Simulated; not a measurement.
CdS: frozen-core PAW against all-electron methods

```yaml
crystal:
  lattice:
    - [0.00000, 2.94295, 2.94295]
    - [2.94295, 0.00000, 2.94295]
    - [2.94295, 2.94295, 0.00000]
  atoms:
    - { symbol: Cd, position: [0.00000, 0.00000, 0.00000] }
    - { symbol: S, position: [0.75000, 0.75000, 0.75000] }
```

Atoms are numbered in the order listed.

The cell is the one relaxed in the Materials Project (mp-2469), not relaxed further here; entries there can be hypothetical.

Methods: DFT, PBE, PAW with the program's default frozen-core files, scalar-relativistic; DFT, PBE, all-electron PAW with datasets made for the crystal, scalar-relativistic; DFT, PBE, all-electron LAPW, scalar-relativistic.

For PAW: a Γ-centred 7×7×7 k mesh, Fermi–Dirac smearing of 0.02 eV, cutoff 420 eV, no spin polarisation. The crystal-made all-electron datasets (AE datasets) take a cutoff of 260 eV at this cell. LAPW targets a basis error of 0.5 meV/atom. The runs share mesh, smearing and spin set-up. Plane-wave (PAW) pressures include the program's estimate of the Pulay term.

Stress and pressure are positive in compression.

Levels count from the top of the valence band.

```
                      quantity     PAW  AE datasets    LAPW
                pressure (GPa)    1.16         1.19    1.19
                 band gap (eV)   1.087        1.087   1.087
highest filled level at W (eV)  -2.090       -2.089  -2.089
  lowest empty level at W (eV)   5.308        5.308   5.308
highest filled level at K (eV)  -1.450       -1.449  -1.449
  lowest empty level at K (eV)   4.238        4.239   4.239
highest filled level at U (eV)  -1.450       -1.449  -1.449
  lowest empty level at U (eV)   4.238        4.239   4.239
```

PAW's pressure differs from the LAPW value by -0.03 GPa.

Cost: 3 timed runs behind this (inputs of 2 atoms) took 8.3 to 20 s of wall time each, on one thread of Intel Xeon 6975P-C (Granite Rapids), where recorded. Launch command of the longest: `dft run input.yaml --threads 1 --pin off --max-ram 2048MiB --backend cpu --events-out ev --progress --plain --runs-dir out`. Some hosts were shared with other jobs. The program was a development build.
